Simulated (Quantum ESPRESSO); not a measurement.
# YbSe (Fm-3m) in Quantum ESPRESSO: single point with PBE

Aim: the single point of YbSe with PBE.

Everything below comes from runs of Quantum ESPRESSO 7.5. Logs are shortened: lines on timing, memory, paths and dates and some standing lists are left out, and cuts for length are marked.

**1. Starting point**

The structure is cubic, space group Fm-3m (No. 225). Conventional cell: a = 5.867 Å, b = 5.867 Å, c = 5.867 Å, α = 90.00°, β = 90.00°, γ = 90.00°. Around Yb (site symmetry m-3m) lie 6 Se at 2.93 Å. Se (site symmetry m-3m) is surrounded by 6 Yb at 2.93 Å.

**2. Single point, PBE, collinear spin, ferromagnetic start**

Contents of run.py:

```python
import numpy as np
from ase.calculators.espresso import Espresso, EspressoProfile
from ase.io import read

atoms = read('YbSe.cif')
atoms.set_initial_magnetic_moments([1.0, 0.0])

input_data = {
    'control': {'calculation': 'scf', 'prefix': 'pwscf', 'outdir': './tmp', 'tprnfor': True, 'tstress': True, 'disk_io': 'nowf'},
    'system': {'ecutwfc': 55.0, 'ecutrho': 440.0, 'nbnd': 25, 'occupations': 'smearing', 'smearing': 'fd', 'degauss': 0.00367493, 'nspin': 2},
    'electrons': {'conv_thr': 4e-10, 'electron_maxstep': 120, 'mixing_beta': 0.3},
}
pseudopotentials = {'Se': 'Se_pbe_v1.uspp.F.UPF', 'Yb': 'Yb.paw.z_24.atompaw.wentzcovitch.v1.2.upf'}
profile = EspressoProfile(command='mpirun -n 2 pw.x -nk 2', pseudo_dir='pseudo')
dft = Espresso(profile=profile, input_data=input_data, pseudopotentials=pseudopotentials, kpts=(8, 8, 8), koffset=(0, 0, 0))
atoms.calc = dft

print(f'energy {atoms.get_potential_energy():.8f} eV')
print('forces (eV/A)')
print(np.round(atoms.get_forces(), 6))
print('stress (eV/A^3, Voigt)')
print(np.round(atoms.get_stress(), 8))
print(f'Fermi level {dft.get_fermi_level():.4f} eV')
```

Contents of YbSe.cif:

```cif
data_YbSe
_cell_length_a 4.14859549
_cell_length_b 4.14859549
_cell_length_c 4.14859549
_cell_angle_alpha 60.00000000
_cell_angle_beta 60.00000000
_cell_angle_gamma 60.00000000
_space_group_name_H-M_alt 'P1'
_space_group_name_Hall 'P 1'
_space_group_IT_number 1
loop_
_space_group_symop_operation_xyz
'x,y,z'
loop_
_atom_site_label
_atom_site_type_symbol
_atom_site_symmetry_multiplicity
_atom_site_Wyckoff_symbol
_atom_site_fract_x
_atom_site_fract_y
_atom_site_fract_z
_atom_site_occupancy
Yb1 Yb 1 a 0.0000000000 0.0000000000 0.0000000000 1
Se1 Se 1 a 0.5000000000 0.5000000000 0.5000000000 1
```

Potentials or basis: SSSP 1.3 efficiency PBE.

Command:

```console
$ OMP_NUM_THREADS=1 python run.py
```

The program printed:

```text
energy -14353.88029074 eV
forces (eV/A)
[[0. 0. 0.]
 [0. 0. 0.]]
stress (eV/A^3, Voigt)
[0.00663093 0.00663093 0.0066291  0.         0.         0.        ]
Fermi level 12.0385 eV
```

espresso.pwi:

```text
&CONTROL
   calculation      = 'scf'
   tstress          = .true.
   tprnfor          = .true.
   outdir           = './tmp'
   prefix           = 'pwscf'
   disk_io          = 'nowf'
   pseudo_dir       = 'pseudo'
/
&SYSTEM
   nbnd             = 25
   ecutwfc          = 55.0
   ecutrho          = 440.0
   occupations      = 'smearing'
   degauss          = 0.00367493
   smearing         = 'fd'
   nspin            = 2
   starting_magnetization(1) = 1.0
   starting_magnetization(2) = 0.0
   ntyp             = 2
   nat              = 2
   ibrav            = 0
/
&ELECTRONS
   electron_maxstep = 120
   conv_thr         = 4e-10
   mixing_beta      = 0.3
/
&IONS
/
&CELL
/
&FCP
/
&RISM
/
ATOMIC_SPECIES
Yb  173.054 Yb.paw.z_24.atompaw.wentzcovitch.v1.2.upf
Se  78.971 Se_pbe_v1.uspp.F.UPF

K_POINTS automatic
8 8 8  0 0 0

CELL_PARAMETERS angstrom
4.14859549000000 0.00000000000000 0.00000000000000
2.07429774500000 3.59278908436555 0.00000000000000
2.07429774500000 1.19759636145518 3.38731403323718

ATOMIC_POSITIONS angstrom
Yb  0.0000000000 0.0000000000 0.0000000000  
Se  4.1485954900 2.3951927229 1.6936570166
```

espresso.pwo:

```text
This program is part of the open-source Quantum ESPRESSO suite
     for quantum simulation of materials; please cite
         "P. Giannozzi et al., J. Phys.:Condens. Matter 21 395502 (2009);
         "P. Giannozzi et al., J. Phys.:Condens. Matter 29 465901 (2017);
         "P. Giannozzi et al., J. Chem. Phys. 152 154105 (2020);
     in publications or presentations arising from this work. More details at

Warning: card &CELL ignored
Warning: card &FCP ignored
Warning: card &RISM ignored

     file Yb.paw.z_24.atompaw.wentzcovitch.v1.2.upf: wavefunction(s)  6S 0P 5D 0D 4F 0F renormalized
     Message from routine setup:
     using ibrav=0 with symmetry is DISCOURAGED, use correct ibrav instead

     K-points division:     npool     =       2
     Subspace diagonalization in iterative solution of the eigenvalue problem:
     a serial algorithm will be used

     G-vector sticks info
     --------------------
     sticks:   dense  smooth     PW     G-vecs:    dense   smooth      PW
     Sum        1879     931    283                53089    18883    3119

     Using Slab Decomposition

     bravais-lattice index     =            0
     lattice parameter (alat)  =       7.8397  a.u.
     unit-cell volume          =     340.7100 (a.u.)^3
     number of atoms/cell      =            2
     number of atomic types    =            2
     number of electrons       =        30.00
     number of Kohn-Sham states=           25
     kinetic-energy cutoff     =      55.0000  Ry
     charge density cutoff     =     440.0000  Ry
     scf convergence threshold =      4.0E-10
     mixing beta               =       0.3000
     number of iterations used =            8  plain     mixing
     Exchange-correlation= SLA  PW   PBE  PBE
                           (   1   4   3   4   0   0   0)

     celldm(1)=   7.839709  celldm(2)=   0.000000  celldm(3)=   0.000000
     celldm(4)=   0.000000  celldm(5)=   0.000000  celldm(6)=   0.000000

     crystal axes: (cart. coord. in units of alat)
               a(1) = (   1.000000   0.000000   0.000000 )
               a(2) = (   0.500000   0.866025   0.000000 )
               a(3) = (   0.500000   0.288675   0.816497 )

     reciprocal axes: (cart. coord. in units 2 pi/alat)
               b(1) = (  1.000000 -0.577350 -0.408248 )
               b(2) = (  0.000000  1.154701 -0.408248 )
               b(3) = (  0.000000  0.000000  1.224745 )

     PseudoPot. # 1 for Yb read from file:
     Yb.paw.z_24.atompaw.wentzcovitch.v1.2.upf
     Pseudo is Projector augmented-wave + core cor, Zval = 24.0
     Generated using ATOMPAW code
     Shape of augmentation charge: BESSEL
     Using radial grid of 1117 points,  8 beta functions with:
                l(1) =   0
                l(2) =   0
                l(3) =   1
                l(4) =   1
                l(5) =   2
                l(6) =   2
                l(7) =   3
                l(8) =   3
     Q(r) pseudized with 0 coefficients

     PseudoPot. # 2 for Se read from file:
     Se_pbe_v1.uspp.F.UPF
     Pseudo is Ultrasoft + core correction, Zval =  6.0
     Generated by new atomic code, or converted to UPF format
     Using radial grid of  877 points,  6 beta functions with:
                l(1) =   0
                l(2) =   0
                l(3) =   1
                l(4) =   1
                l(5) =   2
                l(6) =   2
     Q(r) pseudized with  8 coefficients,  rinner =    1.300   1.300   1.300
                                                       1.300   1.300

     atomic species   valence    mass     pseudopotential
     Yb               24.00   173.05400     Yb( 1.00)
     Se                6.00    78.97100     Se( 1.00)

     Starting magnetic structure
     atomic species   magnetization
     Yb              0.042
     Se              0.000

     12 Sym. Ops., with inversion, found

   Cartesian axes

     site n.     atom                  positions (alat units)
         1        Yb     tau(   1) = (   0.0000000   0.0000000   0.0000000  )
         2        Se     tau(   2) = (   1.0000000   0.5773503   0.4082483  )

     number of k points=    65  Fermi-Dirac smearing, width (Ry)=  0.0037
                       cart. coord. in units 2pi/alat
        k(    1) = (   0.0000000   0.0000000   0.0000000), wk =   0.0019531
        k(    2) = (   0.0000000   0.0000000   0.1530931), wk =   0.0039062
        k(    3) = (   0.0000000   0.0000000   0.3061862), wk =   0.0039062
        k(    4) = (   0.0000000   0.0000000   0.4592793), wk =   0.0039062
        k(    5) = (   0.0000000   0.0000000  -0.6123724), wk =   0.0019531
        k(    6) = (   0.0000000   0.1443376  -0.0510310), wk =   0.0117188
[... 57 lines left out ...]
        k(   64) = (   0.2500000  -0.5773503  -0.5613414), wk =   0.0234375
        k(   65) = (   0.2500000  -0.5773503  -0.4082483), wk =   0.0117188

     Dense  grid:    53089 G-vectors     FFT dimensions: (  54,  54,  54)

     Smooth grid:    18883 G-vectors     FFT dimensions: (  40,  40,  40)

     Generating pointlists ...
     new r_m :   0.2917 (alat units)  2.2867 (a.u.) for type    1
     new r_m :   0.2917 (alat units)  2.2867 (a.u.) for type    2

     Initial potential from superposition of free atoms

     starting charge      29.9959, renormalised to      30.0000
     Starting wfcs are   36 randomized atomic wfcs
     Checking if some PAW data can be deallocated...

     Self-consistent Calculation

     iteration #  1     ecut=    55.00 Ry     beta= 0.30
     Davidson diagonalization with overlap
     ethr =  1.00E-02,  avg # of iterations =  6.9

     total energy              =   -1054.83635755 Ry
     estimated scf accuracy    <       0.36037073 Ry

     total magnetization       =     0.00 Bohr mag/cell
     absolute magnetization    =     0.04 Bohr mag/cell

     iteration #  2     ecut=    55.00 Ry     beta= 0.30
     Davidson diagonalization with overlap
     ethr =  1.20E-03,  avg # of iterations =  2.2

     total energy              =   -1054.77120957 Ry
     estimated scf accuracy    <       0.71271844 Ry

     total magnetization       =     0.75 Bohr mag/cell
     absolute magnetization    =     0.80 Bohr mag/cell

     iteration #  3     ecut=    55.00 Ry     beta= 0.30
     Davidson diagonalization with overlap
     ethr =  1.20E-03,  avg # of iterations =  2.0

     total energy              =   -1054.98015468 Ry
     estimated scf accuracy    <       0.12498638 Ry

     total magnetization       =     0.00 Bohr mag/cell
     absolute magnetization    =     0.04 Bohr mag/cell

     iteration #  4     ecut=    55.00 Ry     beta= 0.30
     Davidson diagonalization with overlap
     ethr =  4.17E-04,  avg # of iterations =  1.3

     total energy              =   -1054.98451924 Ry
     estimated scf accuracy    <       0.01765028 Ry

     total magnetization       =     0.04 Bohr mag/cell
     absolute magnetization    =     0.08 Bohr mag/cell

     iteration #  5     ecut=    55.00 Ry     beta= 0.30
     Davidson diagonalization with overlap
     ethr =  5.88E-05,  avg # of iterations =  4.4

     total energy              =   -1054.98874392 Ry
     estimated scf accuracy    <       0.02971054 Ry
[... 54 lines left out ...]
     iteration # 11     ecut=    55.00 Ry     beta= 0.30
     Davidson diagonalization with overlap
     ethr =  1.41E-09,  avg # of iterations =  3.4

     total energy              =   -1054.99083481 Ry
     estimated scf accuracy    <       0.00000088 Ry

     total magnetization       =    -0.00 Bohr mag/cell
     absolute magnetization    =     0.00 Bohr mag/cell

     iteration # 12     ecut=    55.00 Ry     beta= 0.30
     Davidson diagonalization with overlap
     ethr =  1.41E-09,  avg # of iterations =  1.1

     total energy              =   -1054.99083479 Ry
     estimated scf accuracy    <       0.00000023 Ry

     total magnetization       =    -0.00 Bohr mag/cell
     absolute magnetization    =     0.00 Bohr mag/cell

     iteration # 13     ecut=    55.00 Ry     beta= 0.30
     Davidson diagonalization with overlap
     ethr =  7.78E-10,  avg # of iterations =  1.2

     total energy              =   -1054.99083483 Ry
     estimated scf accuracy    <          6.4E-10 Ry

     total magnetization       =    -0.00 Bohr mag/cell
     absolute magnetization    =     0.00 Bohr mag/cell

     iteration # 14     ecut=    55.00 Ry     beta= 0.30
     Davidson diagonalization with overlap
     c_bands:  5 eigenvalues not converged
     ethr =  2.14E-12,  avg # of iterations = 10.5

     Magnetic moment per site  (integrated on atomic sphere of radius R)
     atom   1 (R=0.292)  charge= 21.8671  magn=  0.0000
     atom   2 (R=0.292)  charge=  4.9388  magn=  0.0000

     End of self-consistent calculation

     Number of k-points >= 100: set verbosity='high' to print the bands.

     the Fermi energy is    12.0385 ev

!    total energy              =   -1054.99083484 Ry
     estimated scf accuracy    <          1.2E-10 Ry
     smearing contrib. (-TS)   =      -0.00097153 Ry
     internal energy E=F+TS    =   -1054.98986331 Ry

     The total energy is F=E-TS. E is the sum of the following terms:
     one-electron contribution =    -404.04594531 Ry
     hartree contribution      =     184.86416655 Ry
     xc contribution           =     -68.22596320 Ry
     ewald contribution        =    -281.39010877 Ry
     one-center paw contrib.   =    -486.19201258 Ry

     total magnetization       =     0.00 Bohr mag/cell
     absolute magnetization    =     0.00 Bohr mag/cell

     convergence has been achieved in  14 iterations

     Forces acting on atoms (cartesian axes, Ry/au):

     atom    1 type  1   force =     0.00000000    0.00000000    0.00000000
     atom    2 type  2   force =     0.00000000    0.00000000    0.00000000

     Total force =     0.000000     Total SCF correction =     0.000000

     Computing stress (Cartesian axis) and pressure

          total   stress  (Ry/bohr**3)                   (kbar)     P=      -10.62
  -0.00007222  -0.00000000  -0.00000000          -10.62       -0.00       -0.00
  -0.00000000  -0.00007222  -0.00000000           -0.00      -10.62       -0.00
  -0.00000000  -0.00000000  -0.00007220           -0.00       -0.00      -10.62

=------------------------------------------------------------------------------=
   JOB DONE.
=------------------------------------------------------------------------------=
```

Wall time 2.8 min (2 MPI ranks of Arm Neoverse V1, shared host); peak memory 0.76 GiB.

Results:

```yaml
Free_energy: -14353.8815 eV
Pressure: -1.1 GPa
Band_gap_on_the_k_mesh: none (metal or under the smearing width)
Net_moment: 0.00 μB per cell
Absolute_moment: 0.00 μB per cell
Valence_electrons_inside_the_program's_atomic_spheres: Yb 21.87; Se 4.94
```

Caveat: spin-orbit coupling is left out, which moves the levels of the heavy elements; without U or exact exchange the f levels are misplaced, which can close gaps and shift moments and volumes. With open d or f shells a metallic result of PBE can be an artefact of self-interaction; +U or a hybrid may open a gap.
